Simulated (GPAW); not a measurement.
Crystal: TaCuN2.

```
Ta Cu N
1.0
     1.56800    0.90529    5.81267
    -1.56800    0.90529    5.81267
     0.00000   -1.81057    5.81267
Ta Cu N
1 1 2
Direct
  0.50000 0.50000 0.50000
  0.00000 0.00000 0.00000
  0.88100 0.88100 0.88100
  0.11900 0.11900 0.11900
```

Base run:

| Property | Result |
| --- | --- |
| Program | GPAW 26.7.0 |
| Functional | PBEsol |
| Potentials or basis | PAW data sets generated in the run's folder for this functional |
| Cutoff | 800 eV |
| Basis | pw |
| k mesh | 7 × 7 × 7 |
| Occupations | fermi-dirac, width 0.05 eV |
| Spin | no spin polarisation |

Its results: band gap on the k mesh 1.02 eV, indirect (least direct gap 1.48 eV); pressure 17.8 GPa; largest force 6.392 eV/Å.

Q: The run is repeated on the same cell with these changes: functional from PBEsol to r2SCAN; potentials or basis from PAW data sets generated in the run's folder for this functional to GPAW PAW data sets (gpaw-data 1.2.1). What comes out?

A: Band gap on the k mesh 1.42 eV, indirect (least direct gap 1.76 eV); pressure 20.8 GPa; largest force 6.686 eV/Å.

Caveats: spin-orbit coupling is left out, which moves the levels of the heavy elements; the mesh misses the band edges, which the band path finds closer together; forces of over 1 eV/Å show positions far from the minimum, so gaps and moduli don't describe the material at rest (some runs); the PAW data sets were made with another functional, which shifts forces and pressure a little (some runs).

Not every run made on this cell is shown here.

Wall times with 4 atoms in the input: r2SCAN band structure, 4.4 min on 4 MPI ranks of Arm Neoverse V2; PBEsol band structure, 5.8 min on one thread of Intel Xeon Platinum 8375C (Ice Lake). The times give a sense of scale, and aren't a controlled comparison. The hosts were shared with other jobs.
